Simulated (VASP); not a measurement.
Wanted: the native input for a VASP 6.6.1 run.

```yaml
Task: single point
Functional: PBE
Potentials_or_basis: VASP PAW PBE potentials, release 64 (Mn_pv, S)
Cutoff: 520 eV
k_mesh: 12 × 12 × 12
Occupations: gaussian, width 0.05 eV
Spin: no spin polarisation
Dipole_correction: no
Further_INCAR_settings: ALGO = Normal; EDIFF = 1e-07; NBANDS = 16
```

The structure of MnS lies in POSCAR:

```
MnS
1.0
    0.0000000000      2.6045000000      2.6045000000
    2.6045000000      0.0000000000      2.6045000000
    2.6045000000      2.6045000000      0.0000000000
Mn S
1 1
Direct
    0.0000000000      0.0000000000      0.0000000000
    0.5000000000      0.5000000000      0.5000000000
```

These files were run (other wordings do the same):

INCAR

```
ALGO = Normal
EDIFF = 1E-7
ENCUT = 520
GGA = PE
ISIF = 2
ISMEAR = 0
LASPH = True
LCHARG = False
LREAL = False
LWAVE = False
NBANDS = 16
NELM = 100
PREC = Accurate
SIGMA = 0.05
```

KPOINTS

```
k-points
0
Gamma
  12 12 12
```

Potentials or basis: VASP PAW PBE potentials, release 64 (Mn_pv, S).

Command:

```sh
$ cat potpaw_PBE.64/Mn_pv/POTCAR potpaw_PBE.64/S/POTCAR > POTCAR
$ mpirun -np 1 vasp_std > vasp.out
```

It gave:

* Pressure: -23.4 GPa
* Band gap on the k mesh: none (metal or under the smearing width)

Caveat: so large a pressure means that the cell lies far from this level's equilibrium, or that cutoff or potentials fall short; the run has no spin polarisation; semilocal functionals often make such compounds metallic where correlation or magnetic order opens a gap, which also shifts bond lengths.

Run time: 68 s on 1 thread of AMD EPYC 7R43 64-Core Processor (Zen 3), with other jobs on the host, peak memory 0.14 GiB.
